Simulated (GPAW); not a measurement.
The system is SrFeO3.

```
Sr Fe O
1.0
     3.82881    0.00000    0.00000
     0.00000    3.82881    0.00000
     0.00000    0.00000    3.82881
Sr Fe O
1 1 3
Direct
  0.00000 0.00000 0.00000
  0.50000 0.50000 0.50000
  0.50000 0.50000 0.00000
  0.50000 0.00000 0.50000
  0.00000 0.50000 0.50000
```

The cell is a database's computed one.

Base run:

* Program: GPAW 26.7.0
* Functional: PBEsol
* Potentials or basis: PAW data sets generated in the run's folder for this functional
* Cutoff: 800 eV
* Basis: pw
* k mesh: 5 × 5 × 5
* Occupations: fermi-dirac, width 0.05 eV
* Spin: collinear spin, ferromagnetic start
* Starting moments: [0.0, 3.0, 0.0, 0.0, 0.0] μB
* Hubbard terms: Fe d U = 5 eV

Its results: band gap on the k mesh none (metal or under the smearing width); pressure 5.7 GPa; net moment 4.14 μB per cell; site moments Sr +0.01; Fe +3.88; O +0.04 μB.

Q: The run is repeated on the same cell with these changes: hubbard terms from Fe d U = 5 eV to Fe d U = 2 eV. What comes out?

A: Band gap on the k mesh none (metal or under the smearing width); pressure 0.4 GPa; net moment 3.84 μB per cell; site moments Sr +0.01; Fe +3.35; O +0.09 μB.

Caveats: a cell with one magnetic atom can't hold antiferromagnetic order, which such compounds often take.

Timing: two timed runs behind this (PBEsol+U single point; inputs of 5 atoms) took 40 s of wall time each, on one thread of Arm Neoverse V2. The hosts were shared with other jobs, which can slow a run.
